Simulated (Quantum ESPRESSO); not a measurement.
TaW:

```xyz
2
Lattice="1.6141 -2.3070 0.0000 1.6141 2.3070 0.0000 0.0000 0.0000 4.5214" Properties=species:S:1:pos:R:3 pbc="T T T"
W     1.6141    0.0000    2.2607
Ta    0.0000    0.0000    0.0000
```

The cell comes from a database or a generator and needn't be the stable form of this composition.

* Program: Quantum ESPRESSO 7.5
* Task: phonons and electron-phonon coupling
* Functional: PBEsol
* Potentials or basis: GBRV 1.5 PBEsol
* Cutoff: 762 eV
* Density cutoff: 6095 eV
* k mesh: 6 × 6 × 4
* Occupations: methfessel-paxton, width 0.272 eV
* Spin: no spin polarisation
* Mixing beta: 0.5
* Most SCF iterations: 120
* SCF threshold: 4e-10 Ry
* q mesh: 2 × 2 × 1

The cell and the atoms were relaxed first, to 16.53 Å³/atom (a = 2.808 Å, b = 2.808 Å, c = 4.474 Å, α = 90.00°, β = 90.00°, γ = 110.45°), and the response was taken there.

Levels for the coupling come from a 18 × 18 × 12 mesh; ten broadenings of the double delta from 0.07 to 0.68 eV; Tc from the McMillan formula in the Allen-Dynes form.

**Question.** How strong is the electron-phonon coupling, and what superconducting temperature follows?

**Answer.** Over broadenings from 0.27 to 0.54 eV, λ lies between 0.29 and 0.29 and ω_log near 213 K, which gives Tc from 0.1 to 0.1 K at μ* = 0.10 and from 0.0 to 0.0 K at μ* = 0.13.

Electron-phonon coupling by broadening of the double delta (levels on a 18 × 18 × 12 mesh):
| broadening (eV) | λ | N(E_F) (states/eV a spin and cell) | ω_log (K) | Tc, μ* 0.10 (K) | Tc, μ* 0.13 (K) |
| --- | --- | --- | --- | --- | --- |
| 0.07 | 0.30 | 0.733 | 216 | 0.1 | 0.0 |
| 0.14 | 0.29 | 0.726 | 213 | 0.1 | 0.0 |
| 0.20 | 0.29 | 0.717 | 213 | 0.1 | 0.0 |
| 0.27 | 0.29 | 0.710 | 213 | 0.1 | 0.0 |
| 0.34 | 0.29 | 0.703 | 213 | 0.1 | 0.0 |
| 0.41 | 0.29 | 0.696 | 213 | 0.1 | 0.0 |
| 0.48 | 0.29 | 0.690 | 213 | 0.1 | 0.0 |
| 0.54 | 0.29 | 0.685 | 213 | 0.1 | 0.0 |
| 0.61 | 0.29 | 0.683 | 213 | 0.1 | 0.0 |
| 0.68 | 0.29 | 0.682 | 213 | 0.1 | 0.0 |

Coupling and linewidth of each mode at the computed q points (broadening 0.27 eV):
| q | cm⁻¹ | λ of the modes | linewidths (GHz) |
| --- | --- | --- | --- |
| (0.00, -0.50, 0.00) | 134 136 137 164 175 200 | 0.06 0.08 0.05 0.04 0.04 0.05 | 9 12 8 9 10 15 |
| (-0.50, -0.50, 0.00) | 132 139 181 183 217 217 | 0.03 0.08 0.07 0.04 0.02 0.06 | 4 13 18 11 8 24 |

Phonon frequencies at the corners of the path (cm⁻¹, interpolated; i marks imaginary ones):
```
point              frequencies
    Γ        0 0 0 141 174 198
    X  138 160 170 182 195 203
    S  134 136 137 164 175 200
    R  134 136 137 164 175 200
    A  163 168 171 174 175 201
    Z   99 100 123 124 140 141
    Y  132 139 181 183 217 217
   X1  138 160 170 182 195 203
   A1  163 168 171 174 175 201
    T  161 164 178 181 182 217
```

The smallest broadenings aren't converged on these meshes, and μ* is assumed, not computed; spin fluctuations are left out.

Caveat: the k mesh is coarse (spacing up to 0.40 Å⁻¹), so the values aren't converged; the mesh is thin for the phonons of a metal; λ from interpolated matrix elements is rough: modes that symmetry makes equal can differ by tens of percent; the q mesh is small, so phonon branches between its points and thermal values are rough.

The Quantum ESPRESSO run behind this (2 atoms in its input) needed 35 min (wall time) on one thread of Arm Neoverse V1. The host was shared, so the time is rough.
